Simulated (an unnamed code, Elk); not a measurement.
## CsI: Fourier components of the all-electron density

```
CELL_PARAMETERS angstrom
4.56670 0.00000 0.00000
0.00000 4.56670 0.00000
0.00000 0.00000 4.56670
ATOMIC_POSITIONS crystal
Cs 0.00000 0.00000 0.00000
I 0.50000 0.50000 0.50000
```

Atom numbers follow the list: Cs1, I2.

The cell is COD entry 9008790, as deposited and not checked against the literature; nothing was relaxed.

Spin–orbit coupling is left out, though it moves levels of the heavy atoms by tenths of an eV or more.

Computed with Elk 11.2.3 with local patches, DFT, PBE, all-electron APW+lo, Dirac cores, scalar-relativistic bands.

Sampling and basis: a Γ-centred 5×5×5 k mesh, Fermi–Dirac smearing of 0.0136 eV, R·Kmax = 8 on the mean sphere radius, lmax = 10, no spin polarisation; local orbitals for empty d or f shells were added to the species files; the unnamed code's LAPW agrees with Elk's plain run of this crystal within 0.15 eV in the gap (where the two part, Elk's levels and gaps are left out).

|F| is in electrons for the cell listed above (2 atoms), for atoms at rest (no thermal factor, no anomalous dispersion); h k l refer to that cell's reciprocal vectors, one member of each set of equal d and |F|.

```tsv
h k l	count	d (Å)	sin θ/λ (1/Å)	F modulus (e)
0 0 1	6	4.5667	0.109	1.30
0 1 -1	12	3.2291	0.155	92.45
1 1 1	8	2.6366	0.190	?
0 0 2	6	2.2834	0.219	83.75
1 2 0	24	2.0423	0.245	1.46
2 -1 -1	24	1.8643	0.268	?
2 -2 0	12	1.6146	0.310	73.58
2 -1 2	24	1.5222	0.328	1.19
3 0 0	6	1.5222	0.328	1.21
0 3 -1	24	1.4441	0.346	70.05
3 -1 1	24	1.3769	0.363	?
2 2 2	8	1.3183	0.379	67.08
0 3 -2	24	1.2666	0.395	1.17
3 -1 -2	48	1.2205	0.410	64.50
4 0 0	6	1.1417	0.438	62.21
1 0 -4	24	1.1076	0.451	1.20
2 -3 -2	24	1.1076	0.451	1.20
0 3 -3	36	1.0764	0.465	60.15
1 -3 -3	24	1.0477	0.477	1.22
4 0 -2	24	1.0211	0.490	58.28
4 1 -2	48	0.9965	0.502	1.23
3 -2 -3	24	0.9736	0.514	56.57
2 -4 -2	24	0.9322	0.536	55.00
0 3 -4	24	0.9133	0.547	1.24
5 0 0	6	0.9133	0.547	1.24
1 -4 3	48	0.8956	0.558	53.55
0 5 -1	24	0.8956	0.558	53.55
1 -5 1	24	0.8789	0.569	1.24
3 -3 -3	8	0.8789	0.569	1.23
0 5 2	24	0.8480	0.590	1.22
```

(1) Fill in the row 2 -1 -1.

(2) Fill in the row 3 -1 1.

(3) Fill in the row 1 1 1.

(4) What is F(000)?

Answers

(1) |F| = 77.96 e.

(2) |F| = 1.17 e.

(3) |F| = 1.63 e.

(4) The number of electrons in the cell, 108.

Wall times with 2 atoms in the input: unnamed code, 10 s, on one thread of Intel Xeon 6975P-C (Granite Rapids). The hosts were shared, and the unnamed code was a development build.
